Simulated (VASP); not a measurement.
# CdTe (P6_3mc) in VASP: notebook

The runs below take CdTe through band structure, G0W0 quasiparticle levels, with LDA, PBEsol, r2SCAN, TB-mBJ.

Program: VASP 6.6.1. These are calculated values, not measurements. Logs are shortened: lines on timing, memory, paths and dates and some standing lists are left out, and cuts for length are marked.

### Step 1. Starting point

Symmetry: P6_3mc, No. 186, hexagonal system. The conventional cell has a = 4.633 Å, b = 4.633 Å, c = 7.602 Å, α = 90.00°, β = 90.00°, γ = 120.00°. Around Te (site symmetry 3m) lie 4 Cd at 2.84 to 2.85 Å. Cd (site symmetry 3m) has 4 Te at 2.84 to 2.85 Å as nearest neighbours.

Measurements of this composition are mostly on another form, of space group No. 216.

### Step 2. Band structure, LDA

POSCAR reads:

```
CdTe
1.0
    4.6332671542      0.0000000000      0.0000000000
   -2.3166335771      4.0125270580      0.0000000000
    0.0000000000      0.0000000000      7.6024321800
Te Cd
2 2
Direct
    0.6666666667      0.3333333333      0.8746354400
    0.3333333333      0.6666666667      0.3746354400
    0.6666666667      0.3333333333      0.5003645600
    0.3333333333      0.6666666667      0.0003645600
```

INCAR.step1 reads:

```
PREC = Accurate ; ENCUT = 520
EDIFF = 1E-7 ; ISMEAR = 0
SIGMA = 0.02 ; LREAL = F
LASPH = T ; NELM = 60
ALGO = Normal ; ISIF = 2
LWAVE = F ; LCHARG = T
NBANDS = 26
```

KPOINTS.step1 reads:

```
Automatic mesh
0
Gamma
  8 8 4
```

INCAR.step2 reads:

```
PREC = Accurate ; ENCUT = 520
EDIFF = 1E-7 ; ISMEAR = 0
SIGMA = 0.05 ; LREAL = F
LASPH = T ; NELM = 60
ALGO = Normal ; ISIF = 2
LWAVE = F ; LCHARG = F
NBANDS = 26 ; ICHARG = 11
```

KPOINTS.step2 reads:

```
path GMKGALHA,LM,KH
15
line-mode
reciprocal
 0.0000000000  0.0000000000  0.0000000000  G
 0.5000000000  0.0000000000  0.0000000000  M

 0.5000000000  0.0000000000  0.0000000000  M
 0.3333333333  0.3333333333  0.0000000000  K

 0.3333333333  0.3333333333  0.0000000000  K
 0.0000000000  0.0000000000  0.0000000000  G

 0.0000000000  0.0000000000  0.0000000000  G
 0.0000000000  0.0000000000  0.5000000000  A

 0.0000000000  0.0000000000  0.5000000000  A
 0.5000000000  0.0000000000  0.5000000000  L

 0.5000000000  0.0000000000  0.5000000000  L
 0.3333333333  0.3333333333  0.5000000000  H

 0.3333333333  0.3333333333  0.5000000000  H
 0.0000000000  0.0000000000  0.5000000000  A

 0.5000000000  0.0000000000  0.5000000000  L
 0.5000000000  0.0000000000  0.0000000000  M

 0.3333333333  0.3333333333  0.0000000000  K
 0.3333333333  0.3333333333  0.5000000000  H
```

Potentials or basis: VASP PAW LDA potentials, release 64 (Te, Cd).

Command:

```bash
$ cat potpaw_LDA.64/Te/POTCAR potpaw_LDA.64/Cd/POTCAR > POTCAR
$ cp INCAR.step1 INCAR
$ cp KPOINTS.step1 KPOINTS
$ mpirun -np 1 vasp_std > vasp.out
$ cp INCAR.step2 INCAR
$ cp KPOINTS.step2 KPOINTS
$ mpirun -np 1 vasp_std > vasp.out
```

OUTCAR:

```text
PREC = Accurate
   ENCUT = 520
   EDIFF = 1E-7
   ISMEAR = 0
   LREAL = F
   LASPH = T
   NELM = 60
   ISIF = 2
   ICHARG = 11

 ion  position               nearest neighbor table
   1  0.667  0.333  0.875-   4 2.84   4 2.84   4 2.84   3 2.85
   2  0.333  0.667  0.375-   3 2.84   3 2.84   3 2.84   4 2.85
   3  0.667  0.333  0.500-   2 2.84   2 2.84   2 2.84   1 2.85
   4  0.333  0.667  0.000-   1 2.84   1 2.84   1 2.84   2 2.85

  LATTYP: Found a hexagonal cell.
 ALAT       =     4.6332671542
 C/A-ratio  =     1.6408361372

  Lattice vectors:

 A1 = (   4.6332671542,   0.0000000000,   0.0000000000)
 A2 = (  -2.3166335771,   4.0125270580,   0.0000000000)
 A3 = (   0.0000000000,   0.0000000000,   7.6024321800)

Analysis of symmetry for initial positions (statically):
=====================================================================
 Subroutine PRICEL returns:
 Original cell was already a primitive cell.

 Routine SETGRP: Setting up the symmetry group for a
 hexagonal supercell.

 Subroutine GETGRP returns: Found 12 space group operations
 (whereof  6 operations were pure point group operations)
 out of a pool of 24 trial point group operations.

The static configuration has the point symmetry C_3v.
 The point group associated with its full space group is C_6v.

Analysis of symmetry for dynamics (positions and initial velocities):
=====================================================================
 Subroutine PRICEL returns:
 Original cell was already a primitive cell.

 Routine SETGRP: Setting up the symmetry group for a
 hexagonal supercell.

 Subroutine GETGRP returns: Found 12 space group operations
 (whereof  6 operations were pure point group operations)
 out of a pool of 24 trial point group operations.

The dynamic configuration has the point symmetry C_3v.
 The point group associated with its full space group is C_6v.

 Subroutine INISYM returns: Found 12 space group operations
 (whereof  6 operations are pure point group operations),
 and found     1 'primitive' translations

----------------------------------------------------------------------------------------

                                     Primitive cell

  volume of cell :     141.3377

  direct lattice vectors                    reciprocal lattice vectors
     4.633267154  0.000000000  0.000000000     0.215830421  0.124609752  0.000000000
    -2.316633577  4.012527058  0.000000000     0.000000000  0.249219503  0.000000000
     0.000000000  0.000000000  7.602432180     0.000000000  0.000000000  0.131536852

  length of vectors
     4.633267154  4.633267154  7.602432180     0.249219503  0.249219503  0.131536852

  position of ions in fractional coordinates (direct lattice)
     0.666666667  0.333333333  0.874635440
     0.333333333  0.666666667  0.374635440
     0.666666667  0.333333333  0.500364560
     0.333333333  0.666666667  0.000364560

  ion indices of the primitive-cell ions
   primitive index   ion index
                 1           1
                 2           2
                 3           3
                 4           4

----------------------------------------------------------------------------------------

 KPOINTS: path GMKGALHA,LM,KH

Interpolating k-points between supplied coordinates.

 Line segments in fractional coordinates (reciprocal lattice):
    0.000000  0.000000  0.000000  ...  0.500000  0.000000  0.000000
    0.500000  0.000000  0.000000  ...  0.333333  0.333333  0.000000
    0.333333  0.333333  0.000000  ...  0.000000  0.000000  0.000000
    0.000000  0.000000  0.000000  ...  0.000000  0.000000  0.500000
    0.000000  0.000000  0.500000  ...  0.500000  0.000000  0.500000
    0.500000  0.000000  0.500000  ...  0.333333  0.333333  0.500000
    0.333333  0.333333  0.500000  ...  0.000000  0.000000  0.500000
    0.500000  0.000000  0.500000  ...  0.500000  0.000000  0.000000
    0.333333  0.333333  0.000000  ...  0.333333  0.333333  0.500000

 Generated    15 points on each line segment, for a total of    135 k-points:

 Following reciprocal coordinates:
            Coordinates               Weight
  0.000000  0.000000  0.000000      0.007407
  0.035714  0.000000  0.000000      0.007407
  0.071429  0.000000  0.000000      0.007407
  0.107143  0.000000  0.000000      0.007407
  0.142857  0.000000  0.000000      0.007407
  0.178571  0.000000  0.000000      0.007407
[... 16 lines left out ...]
  0.416667  0.166667  0.000000      0.007407
  0.404762  0.190476  0.000000      0.007407
 [... further k-points ...]
   k-points           NKPTS =    135   k-points in BZ     NKDIM =    135   number of bands    NBANDS=     26
   number of dos      NEDOS =    301   number of ions     NIONS =      4
   total plane-waves  NPLWV =  77760
   dimension x,y,z NGX =    36 NGY =   36 NGZ =   60
   dimension x,y,z NGXF=    72 NGYF=   72 NGZF=  120
   ions per type =               2   2
   NGX,Y,Z   is equivalent  to a cutoff of  12.92, 12.92, 13.12 a.u.
   NGXF,Y,Z  is equivalent  to a cutoff of  25.83, 25.83, 26.24 a.u.
 SYSTEM =  unknown system
   PREC   = accura    normal or accurate (medium, high low for compatibility)
   ISTART =      0    job   : 0-new  1-cont  2-samecut
   ICHARG =     11    charge: 1-file 2-atom 10-const
   ISPIN  =      1    spin polarized calculation?
   LNONCOLLINEAR =      F non collinear calculations
   LSORBIT =      F    spin-orbit coupling
   LASPH  =      T    aspherical Exc in radial PAW
   ENCUT  =  520.0 eV  38.22 Ry    6.18 a.u.   8.61  8.61 14.14*2*pi/ulx,y,z
   NELM   =     60;   NELMIN=  2; NELMDL=  0     # of ELM steps
   EDIFF  = 0.1E-06   stopping-criterion for ELM
   LREAL  =      F    real-space projection
   EDIFFG = 0.1E-05   stopping-criterion for IOM
   NSW    =      0    number of steps for IOM
   IBRION =     -1    ionic relax: 0-MD 1-quasi-New 2-CG
   NFREE  =      0    steps in history (QN), initial steepest desc. (CG)
   ISIF   =      2    stress and relaxation
   ISYM   =      2    0-nonsym 1-usesym 2-fastsym
   POTIM  = 0.5000    time-step for ionic-motion
   TEBEG  =    0.0;   TEEND  =   0.0 temperature during run
   PSTRESS=    0.0 pullay stress
   NELECT =      36.0000    total number of electrons
   NUPDOWN=      -1.0000    fix difference up-down
   EMIN   =  10.00;   EMAX   =-10.00  energy-range for DOS
   EFERMI =   0.00;   METHOD = LEGACY
   ISMEAR =     0;   SIGMA  =   0.05  broadening in eV -4-tet -1-fermi 0-gaus
   EFERMI_NEDOS =   21; number of points for ismear=-14 and -15
   IALGO  =     38    algorithm
   IMIX   =      4    mixing-type and parameters
     AMIX     =   0.40;   BMIX     =  1.00
     AMIX_MAG =   1.60;   BMIX_MAG =  1.00
  volume/ion in A,a.u.               =      35.33       238.45
  Fermi-wavevector in a.u.,A,eV,Ry     =   1.037743  1.961049 14.652250  1.076910
  Thomas-Fermi vector in A             =   2.172195
   LORBIT       =      0    0 simple, 1 ext, 2 COOP (PROOUT), +10 PAW based schemes
   GGA     = CA    functional components
   LHFCALC =     F    Hartree Fock is set to
   AEXX    =    0.0000 exact exchange contribution
   IVDW    =     0    specifies the selected vdW correction
   LEPSILON=     F    determine dielectric tensor
   LRPA    =     F    only Hartree local field effects (RPA)
 non-spin polarized calculation
 Gauss-broadening in eV      SIGMA  =   0.05
  energy-cutoff  :      520.00
  volume of cell :      141.34
 maximum number of plane-waves:      3839
 NGX is ok and might be reduce to    36

 number of electron      36.0000005 magnetization

 Free energy of the ion-electron system (eV)
  ---------------------------------------------------
  ext. energy  EPLUGINS =         0.00000000
  ---------------------------------------------------
  free energy    TOTEN  =       -11.16348437 eV

  energy without entropy =      -11.16348437  energy(sigma->0) =      -11.16348437

 E-fermi :   2.0732     XC(G=0):  -8.7822

 val. band max:        1.8348922078   @ k =   0.0000   0.0000   0.0000
 cond. band min:       2.3084110118   @ k =   0.0000   0.0000   0.0000
 fundamental gap:      0.4735188039
 Fermi energy:         2.0731681691

 k-point     1 :       0.0000    0.0000    0.0000
  band No.  band energies     occupation
      1      -9.2192      2.00000
      2      -8.8474      2.00000
      3      -6.3480      2.00000
      4      -6.3420      2.00000
      5      -6.3420      2.00000
      6      -6.2992      2.00000
[... 18 lines left out ...]
     25       7.4407      0.00000
     26       8.8847      0.00000

 k-point     2 :       0.0357    0.0000    0.0000
  band No.  band energies     occupation
      1      -9.2151      2.00000
      2      -8.8455      2.00000
      3      -6.3473      2.00000
      4      -6.3411      2.00000
      5      -6.3392      2.00000
      6      -6.2981      2.00000
[... 18 lines left out ...]
     25       7.4735      0.00000
     26       8.9662      0.00000

 k-point     3 :       0.0714    0.0000    0.0000
  band No.  band energies     occupation
      1      -9.2028      2.00000
      2      -8.8400      2.00000
      3      -6.3449      2.00000
      4      -6.3386      2.00000
      5      -6.3311      2.00000
      6      -6.2948      2.00000
[... 18 lines left out ...]
     25       7.5704      0.00000
     26       8.8958      0.00000

 k-point     4 :       0.1071    0.0000    0.0000
  band No.  band energies     occupation
      1      -9.1830      2.00000
      2      -8.8312      2.00000
      3      -6.3409      2.00000
      4      -6.3346      2.00000
      5      -6.3175      2.00000
      6      -6.2894      2.00000
[... 18 lines left out ...]
     25       7.7260      0.00000
     26       8.6281      0.00000
[... 496 lines left out ...]
      1      -8.8288      2.00000
      2      -8.7371      2.00000
      3      -6.2951      2.00000
      4      -6.2768      2.00000
      5      -6.2149      2.00000
      6      -6.2071      2.00000
[... 18 lines left out ...]
     25       8.7866      0.00000
     26       9.7982      0.00000

 k-point    23 :       0.4167    0.1667    0.0000
  band No.  band energies     occupation
      1      -8.8218      2.00000
      2      -8.7382      2.00000
      3      -6.2966      2.00000
      4      -6.2722      2.00000
      5      -6.2158      2.00000
      6      -6.2083      2.00000
[... 18 lines left out ...]
     25       8.7193      0.00000
     26       9.6465      0.00000

 k-point    24 :       0.4048    0.1905    0.0000
  band No.  band energies     occupation
      1      -8.8141      2.00000
      2      -8.7397      2.00000
      3      -6.2981      2.00000
      4      -6.2671      2.00000
      5      -6.2171      2.00000
      6      -6.2092      2.00000
[... 18 lines left out ...]
     25       8.6435      0.00000
     26       9.4708      0.00000

 [... further k-points ...]

------------------------ aborting loop because EDIFF is reached ----------------------------------------

  FORCE on cell =-STRESS in cart. coord.  units (eV):
  Direction    XX          YY          ZZ          XY          YZ          ZX
  --------------------------------------------------------------------------------------
  -------------------------------------------------------------------------------------
  Total       -0.0252301     -0.0252301     -1.6847425      0.0000000      0.0000000      0.0000000
  in kB       -0.2860037     -0.2860037    -19.0979280      0.0000000      0.0000000      0.0000000
  external PRESSURE =      -6.5566451 kB  Pullay stress =       0.0000000 kB

 VOLUME and BASIS-vectors are now :
 -----------------------------------------------------------------------------
  energy-cutoff  :      520.00
  volume of cell :      141.34
      direct lattice vectors                 reciprocal lattice vectors
     4.633267154  0.000000000  0.000000000     0.215830421  0.124609752  0.000000000
    -2.316633577  4.012527058  0.000000000     0.000000000  0.249219503  0.000000000
     0.000000000  0.000000000  7.602432180     0.000000000  0.000000000  0.131536852

 POSITION                                       TOTAL-FORCE (eV/Angst)
 -----------------------------------------------------------------------------------
      2.31663      1.33751      6.64936         0.000000      0.000000     -0.204847
     -0.00000      2.67502      2.84814        -0.000000     -0.000000     -0.204847
      2.31663      1.33751      3.80399        -0.000000      0.000000      0.204847
     -0.00000      2.67502      0.00277         0.000000     -0.000000      0.204847
 -----------------------------------------------------------------------------------
    total drift:                               -0.000000     -0.000000     -0.040265

  FREE ENERGIE OF THE ION-ELECTRON SYSTEM (eV)
  ---------------------------------------------------
  free  energy   TOTEN  =       -11.1634843715 eV

  energy  without entropy=      -11.1634843715  energy(sigma->0) =      -11.16348437
```

Run time: 7.2 min. Hardware: 1 thread of AMD EPYC 7R13 (Zen 3), shared host; peak memory 0.48 GiB.

What came out:

- Band gap on the k mesh: 0.47 eV, direct
- Band gap along the path: 0.47 eV, direct

Levels at the corners of the path, in eV from the valence-band top:
```tsv
point	band 14	band 15	band 16	band 17	band 18	band 19	band 20	band 21	band 22	band 23
Γ	-0.75	-0.75	-0.07	0.00	0.00	0.47	1.46	4.45	4.45	4.66
M	-3.71	-2.60	-1.77	-1.37	-0.75	2.33	2.49	3.98	5.09	5.36
M	-3.71	-2.60	-1.77	-1.37	-0.75	2.33	2.49	3.98	5.09	5.36
K	-3.91	-2.90	-1.87	-1.87	-1.69	3.27	3.95	3.95	6.23	6.23
K	-3.91	-2.90	-1.87	-1.87	-1.69	3.27	3.95	3.95	6.23	6.23
Γ	-0.75	-0.75	-0.07	0.00	0.00	0.47	1.46	4.45	4.45	4.66
Γ	-0.75	-0.75	-0.07	0.00	0.00	0.47	1.46	4.45	4.45	4.66
A	-2.74	-0.40	-0.40	-0.40	-0.40	1.82	1.82	4.90	4.90	4.90
A	-2.74	-0.40	-0.40	-0.40	-0.40	1.82	1.82	4.90	4.90	4.90
L	-4.24	-1.37	-1.37	-1.31	-1.31	2.10	2.10	3.73	3.73	6.56
L	-4.24	-1.37	-1.37	-1.31	-1.31	2.10	2.10	3.73	3.73	6.56
H	-4.18	-2.37	-2.37	-1.11	-1.11	2.73	2.73	4.89	4.89	5.44
H	-4.18	-2.37	-2.37	-1.11	-1.11	2.73	2.73	4.89	4.89	5.44
A	-2.74	-0.40	-0.40	-0.40	-0.40	1.82	1.82	4.90	4.90	4.90
L	-4.24	-1.37	-1.37	-1.31	-1.31	2.10	2.10	3.73	3.73	6.56
M	-3.71	-2.60	-1.77	-1.37	-0.75	2.33	2.49	3.98	5.09	5.36
K	-3.91	-2.90	-1.87	-1.87	-1.69	3.27	3.95	3.95	6.23	6.23
H	-4.18	-2.37	-2.37	-1.11	-1.11	2.73	2.73	4.89	4.89	5.44
```

Caveat: the log is that of the step along the path at fixed density, whose energy, stress, charges and moments have no meaning; spin-orbit coupling is left out, which moves the levels of the heavy elements.

### Step 3. Band structure, PBEsol

POSCAR is that of step 2.

Edit INCAR.step1 of step 2 so:

```diff
@@ -6,2 +6,2 @@
 LWAVE = F ; LCHARG = T
-NBANDS = 26
+GGA = PS ; NBANDS = 26
```

KPOINTS.step1 is that of step 2.

Edit INCAR.step2 of step 2 so:

```diff
@@ -6,2 +6,3 @@
 LWAVE = F ; LCHARG = F
-NBANDS = 26 ; ICHARG = 11
+GGA = PS ; NBANDS = 26
+ICHARG = 11
```

KPOINTS.step2 is that of step 2.

Potentials or basis: VASP PAW PBE potentials, release 64 (Te, Cd).

Command:

```bash
$ cat potpaw_PBE.64/Te/POTCAR potpaw_PBE.64/Cd/POTCAR > POTCAR
$ cp INCAR.step1 INCAR
$ cp KPOINTS.step1 KPOINTS
$ mpirun -np 1 vasp_std > vasp.out
$ cp INCAR.step2 INCAR
$ cp KPOINTS.step2 KPOINTS
$ mpirun -np 1 vasp_std > vasp.out
```

Wall time 6 min (1 thread of AMD EPYC 7R13 (Zen 3), shared host); peak memory 0.52 GiB.

The run converged. Its results:

```
Band gap on the k mesh  : 0.59 eV, direct
Band gap along the path : 0.59 eV, direct
```

Levels at the corners of the path, in eV from the valence-band top:
| point | band 16 | band 17 | band 18 | band 19 | band 20 | band 21 |
| --- | --- | --- | --- | --- | --- | --- |
| Γ | -0.07 | 0.00 | 0.00 | 0.59 | 1.53 | 4.50 |
| M | -1.77 | -1.36 | -0.74 | 2.39 | 2.55 | 4.03 |
| M | -1.77 | -1.36 | -0.74 | 2.39 | 2.55 | 4.03 |
| K | -1.87 | -1.87 | -1.68 | 3.32 | 4.01 | 4.01 |
| K | -1.87 | -1.87 | -1.68 | 3.32 | 4.01 | 4.01 |
| Γ | -0.07 | 0.00 | 0.00 | 0.59 | 1.53 | 4.50 |
| Γ | -0.07 | 0.00 | 0.00 | 0.59 | 1.53 | 4.50 |
| A | -0.40 | -0.40 | -0.40 | 1.90 | 1.90 | 4.94 |
| A | -0.40 | -0.40 | -0.40 | 1.90 | 1.90 | 4.94 |
| L | -1.37 | -1.31 | -1.31 | 2.17 | 2.17 | 3.76 |
| L | -1.37 | -1.31 | -1.31 | 2.17 | 2.17 | 3.76 |
| H | -2.36 | -1.11 | -1.11 | 2.79 | 2.79 | 4.95 |
| H | -2.36 | -1.11 | -1.11 | 2.79 | 2.79 | 4.95 |
| A | -0.40 | -0.40 | -0.40 | 1.90 | 1.90 | 4.94 |
| L | -1.37 | -1.31 | -1.31 | 2.17 | 2.17 | 3.76 |
| M | -1.77 | -1.36 | -0.74 | 2.39 | 2.55 | 4.03 |
| K | -1.87 | -1.87 | -1.68 | 3.32 | 4.01 | 4.01 |
| H | -2.36 | -1.11 | -1.11 | 2.79 | 2.79 | 4.95 |

Caveat: the log is that of the step along the path at fixed density, whose energy, stress, charges and moments have no meaning; the PAW data sets were made with another functional, which shifts forces and pressure a little; spin-orbit coupling is left out, which moves the levels of the heavy elements. A hybrid or GW would open this gap; PBEsol tends to underestimate it.

(Continued in part 2 of 3.)
